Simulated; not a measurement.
A calculation with the unnamed code. Plane-wave DFT: natural occupations of the f shells on orthogonalised atomic orbitals at the end of the run, rising, by spin; atoms or cell relaxed as the task says.

```
cell
1.0
     6.2494    0.0000    0.0000
     0.0000    6.2494    0.0000
     0.0000    0.0000    6.2494
Eu Nb O
3 3 9
Direct
  0.3570 0.6221 0.2180
  0.1342 0.0220 0.6690
  0.3985 0.1540 0.1636
  0.8901 0.4605 0.5582
  0.6361 0.9410 0.6236
  0.8817 0.8028 0.0853
  0.7830 0.1934 0.7064
  0.3720 0.8667 0.4452
  0.1739 0.8971 0.0025
  0.6053 0.4695 0.4336
  0.7239 0.9728 0.2740
  0.1239 0.2972 0.4215
  0.0029 0.6704 0.3268
  0.6102 0.8288 0.8944
  0.9454 0.5836 0.8271
```

Starting moments (μB): Eu number 1 7.47, Eu number 2 7.47, Eu number 3 7.47; others 0.

- cell charge: 0 e
- spin: collinear
- scf start: atoms
- lower state search: off
- functional: PBE
- wave cutoff: 420 eV
- k mesh: 1, 1, 1
- k shift: 0, 0, 0 mesh steps
- gaussian smearing: 0.05 eV
- task: relax cell and atoms

Results:

| shell atom | shell element | shell spin | shell occupation 1 (e) | shell occupation 2 (e) | shell occupation 3 (e) | shell occupation 4 (e) | shell occupation 5 (e) | shell occupation 6 (e) | shell occupation 7 (e) |
| --- | --- | --- | --- | --- | --- | --- | --- | --- | --- |
| 1 | Eu | up | 0.92 | 0.93 | 0.97 | 0.98 | 0.99 | 0.99 | 1 |
| 1 | Eu | down | 0 | 0 | 0.01 | 0.01 | 0.01 | 0.01 | 0.02 |
| 2 | Eu | up | 0.79 | 0.92 | 0.98 | 0.99 | 0.99 | 0.99 | 1 |
| 2 | Eu | down | 0 | 0.01 | 0.01 | 0.01 | 0.01 | 0.02 | 0.02 |
| 3 | Eu | up | 0.9 | 0.94 | 0.98 | 0.98 | 0.99 | 1 | 1 |
| 3 | Eu | down | 0 | 0 | 0.01 | 0.01 | 0.01 | 0.01 | 0.02 |

Caveats: 4f shell without a U, which puts 4f levels too near the Fermi level; coarse k mesh; occupations loosely converged; open f or d shells may hold a state above the lowest.

Of two timed runs behind this (PBE cell relaxation; inputs of 5 to 15 atoms), the shorter took 11 s of wall time and the longer 34 s, on 8 threads of Arm Neoverse V1. Launch command: `dft run input.yaml --threads 8 --pin off --max-ram 14336MiB --backend cpu --events-out ev --progress --plain --runs-dir out`. The hosts were shared, and the program was a development build.
